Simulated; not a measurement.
**Hf3N2 (R-3m): exact exchange against the cheap answer**

One table from this session's results is given with a row withheld; the runs are named, their logs left out.

Computed with an electronic-structure code (DFT at several levels, plane waves, PAW, unless a step's input says otherwise).

1 further run of the same task is left out (set aside as unsound or not needed). Runs told in other sessions of the task aren't counted.

**Starting point**

Symmetry: R-3m, No. 166, trigonal system. Conventional cell: a = 3.204 Å, b = 3.204 Å, c = 23.187 Å, α = 90.00°, β = 90.00°, γ = 120.00°. Around Hf (site symmetry 3m) lie 3 N at 2.28 Å. Hf (site symmetry -3m) has 6 N at 2.25 Å in its first shell of neighbours. N (site symmetry 3m) has 6 Hf at 2.25 to 2.28 Å in its first shell of neighbours.

Coordinates:

```xyz
5
Lattice="1.6021 0.9250 7.7290 -1.6021 0.9250 7.7290 0.0000 -1.8499 7.7290" Properties=species:S:1:pos:R:3 pbc="T T T"
Hf    0.0000    0.0000   18.0731
Hf    0.0000    0.0000    5.1140
Hf    0.0000    0.0000    0.0000
N     0.0000    0.0000   14.1735
N     0.0000    0.0000    9.0136
```

At PBE, an earlier run found 4.75 GPa for this cell of 13.744 Å³/atom (8×8×8 mesh), metallic. The cell is compressed at this level.

The cell stays fixed from here on.

Levels to run, all on a 6×6×6 mesh: PBE; revPBE0; B3LYP; HSE06 form (fraction 0.15). Hardware: 4 threads of Arm Neoverse V1, shared host.

Set-up of the first run:

Contents of input.yaml:

```yaml
crystal:
  lattice:
    - [1.6020929848, 0.924968816, 7.7290468162]
    - [-1.6020929848, 0.924968816, 7.7290468162]
    - [0.0, -1.8499376321, 7.7290468162]
  atoms:
    - { symbol: Hf, position: [0.7794451489, 0.7794451489, 0.7794451489] }
    - { symbol: Hf, position: [0.2205548511, 0.2205548511, 0.2205548511] }
    - { symbol: Hf, position: [0.0, 0.0, 0.0] }
    - { symbol: "N", position: [0.6112659349, 0.6112659349, 0.6112659349] }
    - { symbol: "N", position: [0.3887340651, 0.3887340651, 0.3887340651] }
basis:
  ecutwfc: 420
  ecutrho_ratio: 4
kpoints:
  mp_grid: { grid: [6, 6, 6] }
hamiltonian:
  xc: pbe
scf:
  occupations: { method: gaussian, width: 0.05 }
output:
  forces: true
  stress: true
  eigenvalues: true
  populations: true
  write_density: true
  write_potential: true
  elf: true
  volumetric_format: npy
```

Run with:

```bash
$ dft run input.yaml --threads 4 --pin off --max-ram 8192MiB --backend cpu --events-out ev --progress --plain --runs-dir out
```

Among the steps run: PBE; revPBE0; B3LYP; HSE06 form (fraction 0.15).

One of the session's tables, all rows but one given; the rest of the session is left out.

| level | pressure (GPa) |
| --- | --- |
| PBE | 4.6 |
| revPBE0 | 4.0 |
| B3LYP | 7.6 |
| HSE06 form (fraction 0.15) | ? |

Estimate the missing values for HSE06 form (fraction 0.15).

As computed: pressure (GPa): 2.9. In the column «pressure (GPa)» it is the lowest.

Caveats from the session: «metal» means no gap on the mesh; bands that overlap can still move apart without opening one. Gaps are over this coarse mesh alone, and total energies of different levels can't be compared. The program warned that the SCF threshold is loose for the stress of this hybrid run. For a metal under a hybrid functional this mesh is coarse. Warnings in the runs' records: stress scf threshold loose, filled band counts differ across k points, stress exchange threshold loose.

Timing: 5 timed runs behind this (inputs of 5 atoms) needed 3.2 s to 2.2 min of wall time each (median 91 s), on 4 threads of Arm Neoverse V1. Among them: PBE single point, 3.2 s; PBE fixed-volume relaxation, 25 s; B3LYP single point, 2.1 min; revPBE0 single point, 2.2 min. This isn't a like-for-like benchmark. The machines were shared, so the times are rough. The program was a development build.
